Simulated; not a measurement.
Crystal: KPdN.

```
Pd K N
1.0
     3.76301    0.00000    0.00000
     0.00000    9.09220    0.00000
    -0.00674    0.00000    3.77543
Pd K N
2 2 2
Direct
  0.50000 0.50000 0.50000
  0.50000 0.00000 0.50000
  0.00000 0.74977 0.00000
  0.00000 0.25023 0.00000
  0.00000 0.50000 0.50000
  0.50000 0.00000 0.00000
```

The cell comes from a database or a generator and needn't be the stable form of this composition.

```yaml
Program: an electronic-structure code
Task: single point
Functional: PBE
Potentials_or_basis: built-in PAW
Cutoff: "420 eV (not typed: the program's choice for these potentials)"
k_mesh: 7 × 3 × 7
Occupations: fermi-dirac, width 0.05 eV
Spin: no spin polarisation
```

On this cell: pressure -0.9 GPa; largest force 0.006 eV/Å; band gap on the k mesh none (metal or under the smearing width).

The same run follows on a disturbed copy (atoms moved at random, drawn with an rms of 0.05 Å):

```xyz
6
Lattice="3.7630 0.0000 0.0000 0.0000 9.0922 0.0000 -0.0067 0.0000 3.7754" Properties=species:S:1:pos:R:3 pbc="T T T"
Pd    1.8693    4.5542    1.8848
Pd    1.8741   -0.0143    1.9163
K     0.0050    6.7917   -0.0058
K     0.0256    2.2797    0.0113
N    -0.0284    4.5801    1.8631
N     1.9073    0.0228   -0.0542
```

Problem. What changes?

Solution. The energy (extrapolated to zero smearing) moves by +19.6 meV/atom; pressure -0.4 GPa; largest force 2.531 eV/Å; band gap on the k mesh none (metal or under the smearing width).

Forces on the atoms (eV/Å):
```
Pd  -0.472  0.098 -0.155
Pd   0.231  0.194 -2.513
K   -0.004  0.078  0.006
K   -0.031 -0.003 -0.011
N    0.494 -0.168  0.182
N   -0.218 -0.198  2.490
```

Stress tensor (GPa, compression positive):
```
-0.94 -0.01  0.10
-0.01 -0.05  0.14
 0.10  0.14 -0.32
```

Timing: of two timed runs behind this (PBE single point; inputs of 6 atoms), the shorter took 22 s of wall time and the longer 46 s, on 2 threads of Intel Xeon at 2.5 GHz (Skylake/Cascade Lake). Launch command: `dft run input.yaml --threads 2 --pin off --max-ram 5120MiB --backend cpu --events-out ev --progress --plain --runs-dir out`. The hosts were shared, so the times are rough. The program was a development build.
